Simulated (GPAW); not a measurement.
# InP (F-43m) in GPAW: settings compared, part 2 of 3

GPAW 26.7.0. Earlier steps stand in the parts before.

### 3 Band structure, r4SCAN, spin-orbit coupling, no magnetisation

Input file run.py:

```python
import numpy as np
import spglib
from ase import Atoms
from ase.dft.bandgap import bandgap
from ase.io import read, write
from ase.units import GPa
from gpaw import GPAW, PW
from gpaw.spinorbit import soc_eigenstates

atoms = read('InP.cif')
cell, positions, numbers = spglib.find_primitive(
    (atoms.cell[:], atoms.get_scaled_positions(), atoms.numbers), symprec=1e-4)
atoms = Atoms(numbers, cell=cell, scaled_positions=positions, pbc=True)

calc = GPAW(mode=PW(600),
            xc='MGGA_X_R4SCAN+MGGA_C_R2SCAN',
            kpts={'size': (6, 6, 6), 'gamma': True},
            occupations={'name': 'fermi-dirac', 'width': 0.05},
            nbands=18,
            convergence={'density': 1e-05, 'energy': 1e-05},
            maxiter=150,
            txt='gpaw.txt')
atoms.calc = calc
energy = atoms.get_potential_energy()
forces = atoms.get_forces()
stress = atoms.get_stress()
calc.write('gs.gpw')
write('result.traj', atoms)
print(f'Energy: {energy:.6f} eV')
print('Forces (eV/A):')
print(forces.round(4))
print('Stress (GPa):', (stress / GPa).round(3))
print('Fermi level:', round(calc.get_fermi_level(), 4), 'eV')
print(f'Gap: {bandgap(calc)[0]:.4f} eV, direct: {bandgap(calc, direct=True)[0]:.4f} eV')

path = atoms.cell.bandpath('GXWKGLUWLK,UX', npoints=80, eps=1e-4)
bs_calc = calc.fixed_density(kpts=path, symmetry='off', nbands=30,
                             convergence={'bands': 'CBM+6.0', 'eigenstates': 1e-6}, txt='bands.txt')
bs = bs_calc.band_structure()
bs.write('bs.json')
print(f'Gap on the path: {bandgap(bs_calc)[0]:.4f} eV')

soc = soc_eigenstates(bs_calc, theta=0, phi=0, ignore_xc_potential=True)
np.savetxt('soc_bands.dat', soc.eigenvalues(), fmt='%.4f')
mesh = soc_eigenstates('gs.gpw', theta=0, phi=0, ignore_xc_potential=True)
np.savetxt('soc_mesh.dat', mesh.eigenvalues(), fmt='%.4f')
print('Fermi level with spin-orbit coupling:', round(mesh.fermi_level, 4), 'eV')
```

Input file InP.cif:

```cif
data_InP
_cell_length_a 5.86100000
_cell_length_b 5.86100000
_cell_length_c 5.86100000
_cell_angle_alpha 90.00000000
_cell_angle_beta 90.00000000
_cell_angle_gamma 90.00000000
_space_group_name_H-M_alt 'F-43m'
_space_group_name_Hall 'F -4 2 3'
_space_group_IT_number 216
loop_
_space_group_symop_operation_xyz
'x,y,z'
'y,-x,-z'
'-x,-y,z'
'-y,x,-z'
'x,-y,-z'
'y,x,z'
'-x,y,-z'
'-y,-x,z'
'z,x,y'
'-z,y,-x'
'z,-x,-y'
'-z,-y,x'
'-z,x,-y'
'z,y,x'
'-z,-x,y'
'z,-y,-x'
'y,z,x'
'-x,-z,y'
'-y,z,-x'
'x,-z,-y'
'-y,-z,x'
'x,z,y'
'y,-z,-x'
'-x,z,-y'
'x,y+1/2,z+1/2'
'y,-x+1/2,-z+1/2'
'-x,-y+1/2,z+1/2'
'-y,x+1/2,-z+1/2'
'x,-y+1/2,-z+1/2'
'y,x+1/2,z+1/2'
'-x,y+1/2,-z+1/2'
'-y,-x+1/2,z+1/2'
'z,x+1/2,y+1/2'
'-z,y+1/2,-x+1/2'
'z,-x+1/2,-y+1/2'
'-z,-y+1/2,x+1/2'
'-z,x+1/2,-y+1/2'
'z,y+1/2,x+1/2'
'-z,-x+1/2,y+1/2'
'z,-y+1/2,-x+1/2'
'y,z+1/2,x+1/2'
'-x,-z+1/2,y+1/2'
'-y,z+1/2,-x+1/2'
'x,-z+1/2,-y+1/2'
'-y,-z+1/2,x+1/2'
'x,z+1/2,y+1/2'
'y,-z+1/2,-x+1/2'
'-x,z+1/2,-y+1/2'
'x+1/2,y,z+1/2'
'y+1/2,-x,-z+1/2'
'-x+1/2,-y,z+1/2'
'-y+1/2,x,-z+1/2'
'x+1/2,-y,-z+1/2'
'y+1/2,x,z+1/2'
'-x+1/2,y,-z+1/2'
'-y+1/2,-x,z+1/2'
'z+1/2,x,y+1/2'
'-z+1/2,y,-x+1/2'
'z+1/2,-x,-y+1/2'
'-z+1/2,-y,x+1/2'
'-z+1/2,x,-y+1/2'
'z+1/2,y,x+1/2'
'-z+1/2,-x,y+1/2'
'z+1/2,-y,-x+1/2'
'y+1/2,z,x+1/2'
'-x+1/2,-z,y+1/2'
'-y+1/2,z,-x+1/2'
'x+1/2,-z,-y+1/2'
'-y+1/2,-z,x+1/2'
'x+1/2,z,y+1/2'
'y+1/2,-z,-x+1/2'
'-x+1/2,z,-y+1/2'
'x+1/2,y+1/2,z'
'y+1/2,-x+1/2,-z'
'-x+1/2,-y+1/2,z'
'-y+1/2,x+1/2,-z'
'x+1/2,-y+1/2,-z'
'y+1/2,x+1/2,z'
'-x+1/2,y+1/2,-z'
'-y+1/2,-x+1/2,z'
'z+1/2,x+1/2,y'
'-z+1/2,y+1/2,-x'
'z+1/2,-x+1/2,-y'
'-z+1/2,-y+1/2,x'
'-z+1/2,x+1/2,-y'
'z+1/2,y+1/2,x'
'-z+1/2,-x+1/2,y'
'z+1/2,-y+1/2,-x'
'y+1/2,z+1/2,x'
'-x+1/2,-z+1/2,y'
'-y+1/2,z+1/2,-x'
'x+1/2,-z+1/2,-y'
'-y+1/2,-z+1/2,x'
'x+1/2,z+1/2,y'
'y+1/2,-z+1/2,-x'
'-x+1/2,z+1/2,-y'
loop_
_atom_site_label
_atom_site_type_symbol
_atom_site_symmetry_multiplicity
_atom_site_Wyckoff_symbol
_atom_site_fract_x
_atom_site_fract_y
_atom_site_fract_z
_atom_site_occupancy
In1 In 4 a 0.0000000000 0.0000000000 0.0000000000 1
P1 P 4 c 0.2500000000 0.2500000000 0.2500000000 1
```

Potentials or basis: GPAW PAW data sets (gpaw-data 1.2.1), pw.

Launch:

```bash
$ OMP_NUM_THREADS=1 python run.py
```

gpaw.txt:

```text
__  _  _
 | _ |_)|_||  |
 |__||  | ||/\| - 26.7.0

Input parameters:
  mode=PW(ecut=600.0),
  convergence={'density': 1e-05, 'energy': 1e-05},
  kpts=MonkhorstPack(size=(6, 6, 6), gamma=True),
  maxiter=150,
  nbands=18,
  occupations=Occupations(name='fermi-dirac', width=0.05),
  xc=XC(name='MGGA_X_R4SCAN+MGGA_C_R2SCAN')

Diagonalizing LCAO Hamiltonian
Converting LCAO to pw mode

           P

       In

Atoms  # Å, Bohr magnetons
|   | symbol |        x |        y |        z |    initial magnetic moments |
|---|--------|----------|----------|----------|-----------------------------|
| 0 |     In | 0.000000 | 0.000000 | 0.000000 | ( 0.0000,  0.0000,  0.0000) |
| 1 |      P | 1.465250 | 1.465250 | 1.465250 | ( 0.0000,  0.0000,  0.0000) |

Unit cell  # Å
| periodic |        x |        y |        z |  lengths |    angles |
|----------|----------|----------|----------|----------|-----------|
|      yes | 0.000000 | 2.930500 | 2.930500 | 4.144353 | 60.000000 |
|      yes | 2.930500 | 0.000000 | 2.930500 | 4.144353 | 60.000000 |
|      yes | 2.930500 | 2.930500 | 0.000000 | 4.144353 | 60.000000 |

[... 181 lines left out ...]

Energy contributions:
  Kinetic:          25.074191
  Coulomb:         -22.782639
  Zero:              0.055312
  External:          0.000000
  Xc:              -35.979508
  Entropy:          -0.000000
  Spinorbit:         0.000000
  ----------------------------
  Free energy:     -33.632645
  Extrapolated:    -33.632644

dipole moment: (-22.372410, -22.372410, -22.372410)  # |e|*Ang

Fermi level: 5.283
Eigenvalues  # (at kpt = [0.000, 0.000, 0.000])
| band index |      eig [eV] | occ [0-2] |
|------------|---------------|-----------|
|          0 |        -9.871 |     2.000 |
|          1 |        -9.871 |     2.000 |
|          2 |        -9.871 |     2.000 |
|          3 |        -9.682 |     2.000 |
|          4 |        -9.682 |     2.000 |
|          5 |        -7.302 |     2.000 |
[... 10 lines left out ...]
|         16 |        16.526 |     0.000 |
|         17 |        16.526 |     0.000 |

Gap: 1.066 eV
Transition (v -> c):
  (s=0, k=0, n=8, [0.00, 0.00, 0.00]) -> (s=0, k=0, n=9, [0.00, 0.00, 0.00])
No difference between direct/indirect transitions

Forces  # eV/Ang
|        x |        y |       z |
|----------|----------|---------|
|  0.00000 | -0.00000 | 0.00000 |  # In   0
| -0.00000 |  0.00000 | 0.00000 |  # P    1

Stress tensor  # eV/Ang^3
|         x |         y |         z |
|-----------|-----------|-----------|
| -0.006770 |  0.000000 |  0.000000 |
|  0.000000 | -0.006770 |  0.000000 |
|  0.000000 |  0.000000 | -0.006770 |

# Writing to gs.gpw (mode='')
```

stdout:

```text
Energy: -33.632644 eV
Forces (eV/A):
[[ 0. -0.  0.]
 [-0.  0.  0.]]
Stress (GPa): [-1.085 -1.085 -1.085  0.     0.     0.   ]
Fermi level: 5.2827 eV
Gap: 1.0659 eV, direct: 1.0659 eV
Gap on the path: 1.0659 eV
Fermi level with spin-orbit coupling: 5.2901 eV
```

bands.txt:

```text
Diagonalizing LCAO Hamiltonian
Converting LCAO to pw mode
convergence criteria:
- Maximum integral of absolute [eigenst]ate change: 1e-06 eV^2 / valence electron
maximum number of iterations: 150

SCF iterations
|iter     | |      energy | eigst |  dens |
|---------|-|-------------|-------|-------|
[... 85 lines left out ...]
         [0.41666667, 0.41666667, 0.66666667],
         [0.40277778, 0.40277778, 0.69444444],
         [0.38888889, 0.38888889, 0.72222222],
         [0.375     , 0.375     , 0.75      ],
         [0.625     , 0.25      , 0.625     ],
         [0.59375   , 0.1875    , 0.59375   ],
         [0.5625    , 0.125     , 0.5625    ],
         [0.53125   , 0.0625    , 0.53125   ],
         [0.5       , 0.        , 0.5       ]])),
  maxiter=150,
  nbands=30,
  occupations=Occupations(name='fermi-dirac', width=0.05),
  symmetry=Symmetry(point_group=False, time_reversal=False),
  xc=XC(name='MGGA_X_R4SCAN+MGGA_C_R2SCAN')
```

Wall time 2.8 min (1 thread of Arm Neoverse V1, shared host); peak memory 0.41 GiB.

What came out:

```
Free energy             : -33.6326 eV
Pressure                : 1.1 GPa
Band gap on the k mesh  : 1.03 eV, direct
Band gap along the path : 1.03 eV, direct
```

Levels at the corners of the path, in eV from the valence-band top:
| point | band 15 | band 16 | band 17 | band 18 | band 19 | band 20 | band 21 | band 22 |
| --- | --- | --- | --- | --- | --- | --- | --- | --- |
| Γ | 0.00 | 0.00 | 0.00 | 0.00 | 1.03 | 1.03 | 3.99 | 3.99 |
| X | -2.53 | -2.53 | -2.42 | -2.42 | 1.95 | 1.95 | 2.46 | 2.46 |
| W | -3.20 | -3.12 | -3.06 | -3.00 | 4.54 | 4.54 | 4.69 | 4.72 |
| K | -3.53 | -3.43 | -2.08 | -2.07 | 2.56 | 2.57 | 4.67 | 4.69 |
| Γ | 0.00 | 0.00 | 0.00 | 0.00 | 1.03 | 1.03 | 3.99 | 3.99 |
| L | -1.12 | -1.12 | -1.00 | -1.00 | 1.74 | 1.74 | 4.98 | 4.98 |
| U | -3.53 | -3.43 | -2.08 | -2.07 | 2.56 | 2.57 | 4.67 | 4.69 |
| W | -3.20 | -3.12 | -3.06 | -3.00 | 4.54 | 4.54 | 4.69 | 4.72 |
| L | -1.12 | -1.12 | -1.00 | -1.00 | 1.74 | 1.74 | 4.98 | 4.98 |
| K | -3.53 | -3.43 | -2.08 | -2.07 | 2.56 | 2.57 | 4.67 | 4.69 |
| U | -3.53 | -3.43 | -2.08 | -2.07 | 2.56 | 2.57 | 4.67 | 4.69 |
| X | -2.53 | -2.53 | -2.42 | -2.42 | 1.95 | 1.95 | 2.46 | 2.46 |

Caveat: spin-orbit coupling was added after a scalar SCF, so levels and gaps hold it while energy, forces, pressure and moments don't; this program's spin-orbit splittings come out too wide for heavy elements; the PAW data sets were made with another functional, which shifts forces and pressure a little.

### 4 Dielectric tensor, RPBE (cell strained at random at fixed volume)

Input file run.py:

```python
import numpy as np
from ase.dft.bandgap import bandgap
from ase.io import read, write
from gpaw import GPAW, PW
from gpaw.response.df import DielectricFunction

atoms = read('POSCAR')

calc = GPAW(mode=PW(500),
            xc='RPBE',
            kpts={'size': (7, 6, 6), 'gamma': True},
            occupations={'name': 'fermi-dirac', 'width': 0.001},
            nbands=18,
            convergence={'density': 1e-06},
            maxiter=150,
            txt='gpaw.txt')
atoms.calc = calc
energy = atoms.get_potential_energy()
calc.write('gs.gpw')
write('result.traj', atoms)
print(f'Energy: {energy:.6f} eV')
print('Fermi level:', round(calc.get_fermi_level(), 4), 'eV')
print(f'Gap: {bandgap(calc)[0]:.4f} eV, direct: {bandgap(calc, direct=True)[0]:.4f} eV')

for size in [(8, 8, 8), (11, 11, 11)]:
    name = 'x'.join(str(n) for n in size)
    dense = calc.fixed_density(kpts={'size': size, 'gamma': True},
                               nbands=35, convergence={'bands': 29},
                               update_fermi_level=True, txt=f'dense-{name}.txt')
    dense.write(f'{name}.gpw', mode='all')
    df = DielectricFunction(f'{name}.gpw', frequencies=np.array([0.0]), hilbert=False, eta=0.001,
                            ecut=80, nbands=29, intraband=False, txt=f'df-{name}.txt')
    for xc in ['RPA', 'LR0.3', 'ALDA_X']:
        for direction in ['x', 'y', 'z', [0, 1, 1], [1, 0, 1], [1, 1, 0]]:
            e0, e = df.get_macroscopic_dielectric_constant(xc=xc, direction=direction)
            print(f'{name} {xc} {direction}: {e0:.4f} without, {e:.4f} with local fields')
```

Input file POSCAR:

```
InP
1.0
    0.1071420000      2.9811570000      2.9189400000
    2.9713310000      0.0446290000      2.9814520000
    2.9435950000      3.0159340000      0.0723650000
In P
1 1
Direct
    0.0000000000      0.0000000000      0.0000000000
    0.7500000000      0.7500000000      0.7500000000
```

Potentials or basis: the program's PAW data sets (release 1.2.1) made for this functional, pw.

Launch:

```bash
$ OMP_NUM_THREADS=1 python run.py
```

gpaw.txt:

```text
__  _  _
 | _ |_)|_||  |
 |__||  | ||/\| - 26.7.0

Input parameters:
  mode=PW(ecut=500.0),
  convergence={'density': 1e-06},
  kpts=MonkhorstPack(size=(7, 6, 6), gamma=True),
  maxiter=150,
  nbands=18,
  occupations=Occupations(name='fermi-dirac', width=0.001),
  xc=XC(name='RPBE')

Diagonalizing LCAO Hamiltonian
Converting LCAO to pw mode

                     P

       In

Atoms  # Å, Bohr magnetons
|   | symbol |        x |        y |        z |    initial magnetic moments |
|---|--------|----------|----------|----------|-----------------------------|
| 0 |     In | 0.000000 | 0.000000 | 0.000000 | ( 0.0000,  0.0000,  0.0000) |
| 1 |      P | 4.516551 | 4.531290 | 4.479568 | ( 0.0000,  0.0000,  0.0000) |

Unit cell  # Å
| periodic |        x |        y |        z |  lengths |    angles |
|----------|----------|----------|----------|----------|-----------|
|      yes | 0.107142 | 2.981157 | 2.918940 | 4.173606 | 59.156179 |
|      yes | 2.971331 | 0.044629 | 2.981452 | 4.209496 | 57.246132 |
|      yes | 2.943595 | 3.015934 | 0.072365 | 4.214955 | 58.597793 |

Number of symmetries: 1
Symmetry operations  # r_c * U_cc + t_c -> r_c
|   | kind |            matrix            |
|---|------|------------------------------|
| 0 |  E   |  1, 0, 0,  0, 1, 0,  0, 0, 1 |

BZ-sampling:
  Number of BZ points: 252
  Number of IBZ points: 128

  Monkhorst-Pack size: [7, 6, 6]
  Monkhorst-Pack shift: [0.0, 0.08333333333333333, 0.08333333333333333]

K-points  # in reciprocal-cell coordinates
|     |                                coordinates |     weight |
|-----|--------------------------------------------|------------|
|   0 | (  0.00000000,   0.00000000,   0.00000000) | 0.00396825 |
|   1 | (  0.00000000,   0.00000000,   0.16666667) | 0.00793651 |
|   2 | (  0.00000000,   0.00000000,   0.33333333) | 0.00793651 |
|   3 | (  0.00000000,   0.00000000,   0.50000000) | 0.00396825 |
|   4 | (  0.00000000,   0.16666667,  -0.33333333) | 0.00793651 |
|   5 | (  0.00000000,   0.16666667,  -0.16666667) | 0.00793651 |
|   6 | (  0.00000000,   0.16666667,   0.00000000) | 0.00793651 |
|   7 | (  0.00000000,   0.16666667,   0.16666667) | 0.00793651 |
|   8 | (  0.00000000,   0.16666667,   0.33333333) | 0.00793651 |
|   9 | (  0.00000000,   0.16666667,   0.50000000) | 0.00793651 |
| ... |                                            |            |
| 127 | (  0.42857143,   0.50000000,   0.50000000) | 0.00793651 |

Plane wave coefficients: 1297
Cutoff: 500.0 eV

Spin-components: 1 (collinear spins)
Bands:           18
Projectors:      11
Spin-degeneracy: 2
Datatype:        complex128

Density:
  Valence electrons: 18.0
  Components: 1
  Grid points: [24 24 24]
  Charge: 0.0  # |e|

Potential:
  Grid points: [24 24 24]

species:
  In:
    name:    Indium
    Z:       49.0
    valence: 13
    core:    36
    charge:  0.0  # [|e|]
    compensation charges:
      type: gauss
      rc: 0.36  # [Å]
      lmax: 2
    cutoffs:
      filter: 2.09  # [Å]
      core: 2.48  # [Å]
    projectors
    | kind |    occ | energy [eV] | rcut [Å] |
    |------|--------|-------------|----------|
    |   5s |  2.000 |      -8.122 |    1.185 |
    |   5p |  1.000 |      -2.465 |    1.244 |
    |   4d | 10.000 |     -18.638 |    1.148 |
    |    s |        |      19.089 |    1.185 |
    |    p |        |      24.746 |    1.244 |
    |    d |        |       8.573 |    1.148 |

    Using partial waves for In as LCAO basis

  P:
    name:    Phosphorus
    Z:       15.0
    valence: 5
    core:    10
    charge:  0.0  # [|e|]
    compensation charges:
      type: gauss
      rc: 0.30  # [Å]
      lmax: 2
    cutoffs:
      filter: 1.69  # [Å]
      core: 1.81  # [Å]
    projectors
    | kind |    occ | energy [eV] | rcut [Å] |
    |------|--------|-------------|----------|
    |   3s |  2.000 |     -13.955 |    0.953 |
    |   3p |  3.000 |      -5.495 |    0.953 |
    |    s |        |      13.257 |    0.953 |
    |    p |        |      21.717 |    0.953 |
    |    d |        |       0.000 |    0.953 |

    Using partial waves for P as LCAO basis

Reference energy: -169290.707259  # eV

eigensolver:
  PPCG
  Converge bands: occupied
  niter=2

density mixing:
  MSR1-Mixer
  Pratt-step length: 0.05
  Maximum mixing coefficient: 0.75
  Old densities: 10
  SVD Regularization: 0.005
  Good broyden scale: 1.0
  Trust region scale: 1.0
  Backstep threshold: 4.0
  History deletion threshold: 6.0
  Fourier metric: weight=20.0, sigma=0.015

occupation numbers:
  Fermi-Dirac:
    width: 0.0010  # eV

poisson solver:
  ecut: 4000.0  # eV

xc functional:
  name: RPBE with 2 nearest neighbor stencil

convergence criteria:
- Maximum integral of absolute [dens]ity change: 1e-06 electrons / valence electron
- Maximum [total energy] change in last 3 cyles: 0.0005 eV / valence electron
- Maximum integral of absolute [eigenst]ate change: 4e-08 eV^2 / valence electron
maximum number of iterations: 150

SCF iterations
|iter     | |      energy | eigst |  dens |
|---------|-|-------------|-------|-------|
|iter:   1| |   -8.221903 | -0.37 |       |
|iter:   2| |   -8.141990 | -2.28 | -1.10 |
|iter:   3| |   -7.858621 | -1.72 | -1.14 |
|iter:   4| |   -7.862060 | -3.15 | -1.74 |
|iter:   5| |   -7.862972c| -3.88 | -2.21 |
|iter:   6| |   -7.863075c| -5.23 | -2.99 |
|iter:   7| |   -7.863094c| -6.17 | -3.45 |
|iter:   8| |   -7.863094c| -7.55c| -4.35 |
|iter:   9| |   -7.863094c| -7.74c| -4.86 |
|iter:  10| |   -7.863094c| -8.44c| -5.54 |
|iter:  11| |   -7.863094c| -9.30c| -6.27c|

Converged in 11 steps
Energy contributions relative to reference atoms: (reference = -169290.707259)

Energy contributions:
  Kinetic:          24.663179
  Coulomb:         -22.410776
  Zero:              0.162575
  External:          0.000000
  Xc:              -10.278072
  Entropy:          -0.000000
  Spinorbit:         0.000000
  ----------------------------
  Free energy:      -7.863094
  Extrapolated:     -7.863094

dipole moment: (-17.325419, -17.261035, -17.120393)  # |e|*Ang

Fermi level: 5.671
Eigenvalues  # (at kpt = [0.000, 0.000, 0.000])
| band index |      eig [eV] | occ [0-2] |
|------------|---------------|-----------|
|          0 |        -9.125 |     2.000 |
|          1 |        -9.112 |     2.000 |
|          2 |        -9.093 |     2.000 |
|          3 |        -8.957 |     2.000 |
|          4 |        -8.955 |     2.000 |
|          5 |        -6.473 |     2.000 |
[... 10 lines left out ...]
|         16 |        16.047 |     0.000 |
|         17 |        16.401 |     0.000 |

Gap: 0.682 eV
Transition (v -> c):
  (s=0, k=0, n=8, [0.00, 0.00, 0.00]) -> (s=0, k=0, n=9, [0.00, 0.00, 0.00])
No difference between direct/indirect transitions
# Writing to gs.gpw (mode='')
```

Run time: 14 min. Hardware: 1 thread of Arm Neoverse V2, shared host; peak memory 1.9 GiB.

Results:

```yaml
Free_energy: -7.8631 eV
Band_gap_on_the_k_mesh: 0.68 eV, direct
Electronic_dielectric_tensor_diagonal: 10.62, 10.34, 10.56
```

Electronic dielectric tensor:
```
10.62  0.21  0.26
 0.21 10.34  0.03
 0.26  0.03 10.56
```

Caveat: the dielectric constant isn't converged in the k mesh; the gap is small at this level, which inflates the dielectric constant; the long-wavelength limit can be off by a per cent or two; spin-orbit coupling is left out, which moves the levels of the heavy elements; an odd mesh through Γ misses points on the zone boundary, where band edges often lie.

(Continued in part 3 of 3.)
